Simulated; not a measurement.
**LiPb: a vibration from a frozen displacement**

Theory: DFT r2SCAN, scalar-relativistic, plane waves, PAW. Settings: plane waves to 500 eV, k-mesh 12×12×12 (Γ-centred), Gaussian smearing 0.15 eV. Spin–orbit coupling is left out, which matters for the heavy elements here. No spin polarisation. Energies are free energies at this smearing, counted from the undisturbed cell; pressure is positive in compression.

The starting cell (as given, not relaxed at this level; it stands at 0.1 GPa, and it needn't be the usual structure):

```yaml
crystal:
  lattice:
    - [2.49350, 1.43962, 2.06267]
    - [-2.49350, 1.43962, 2.06267]
    - [0.00000, -2.87925, 2.06267]
  atoms:
    - { symbol: Li, position: [0.50000, 0.50000, 0.50000] }
    - { symbol: Pb, position: [0.00000, 0.00000, 0.00000] }
```

Every Pb atom is moved by x along the Cartesian unit vector (0.577, 0.577, 0.577); the cell and all other atoms stay fixed. The cell's volume is 44.43 Å³; the moved atoms weigh 207.200 u together and the others 6.940 u. Some rows repeat others by symmetry and weren't run.

| x (Å) | ΔE (meV/cell) | total force on the moved atoms along the move (eV/Å) | pressure (GPa) |
| --- | --- | --- | --- |
| -0.2000 | 29.78 | 0.2968 | 0.3400 |
| -0.1750 | 22.83 | 0.2602 | 0.2850 |
| -0.1500 | 16.79 | 0.2235 | 0.2373 |
| -0.1250 | 11.67 | 0.1865 | 0.1968 |
| -0.1000 | 7.47 | 0.1494 | 0.1636 |
| -0.0750 | 4.20 | 0.1123 | 0.1377 |
| -0.0500 | 1.87 | 0.0749 | 0.1191 |
| -0.0250 | 0.47 | 0.0375 | 0.1080 |
| 0.0000 | 0.00 | 0.0000 | 0.1043 |
| 0.0250 | 0.47 | -0.0375 | 0.1080 |
| 0.0500 | 1.87 | -0.0749 | 0.1191 |
| 0.0750 | 4.20 | -0.1123 | 0.1377 |
| 0.1000 | 7.47 | -0.1494 | 0.1636 |
| 0.1250 | 11.67 | -0.1865 | 0.1968 |
| 0.1500 | 16.79 | -0.2235 | 0.2373 |
| 0.1750 | 22.83 | -0.2602 | 0.2850 |
| 0.2000 | 29.78 | -0.2968 | 0.3400 |

What frequency belongs to this motion?

The force constant is k = −dF/dx = 1.501 eV/Å², from the parabola through x = -0.0250, 0 and 0.0250. In every cell the moved atoms swing against the rest, so the mass is μ = m₁m₂/(m₁ + m₂) = 6.715 u, and ν̃ = 521.5 cm⁻¹ × √(|k|/μ) = 247 cm⁻¹. The pattern needn't be a normal mode: ν̃² is then a weighted mean of the squared nonzero frequencies at the zone centre of this cell, so it lies between the lowest and the highest of them.

How far does the harmonic law reach?

At x = -0.200 Å, kx²/2 = 30.02 meV against the computed 29.78 meV (-0.8 %): the well is still close to harmonic there.

In a metal these slopes depend on the k mesh and the smearing.

Time and hardware: 9 of the runs behind this (r2SCAN single point; inputs of 2 atoms) needed 23 to 92 s of wall time each (median 60 s), on one thread of Arm Neoverse V1 or virtual AMD Turin (Zen 5). Launch command: `dft run input.yaml --threads 1 --pin off --max-ram 2560MiB --backend cpu --events-out ev --progress --plain --runs-dir out`. The hosts were shared, and the program was a development build.
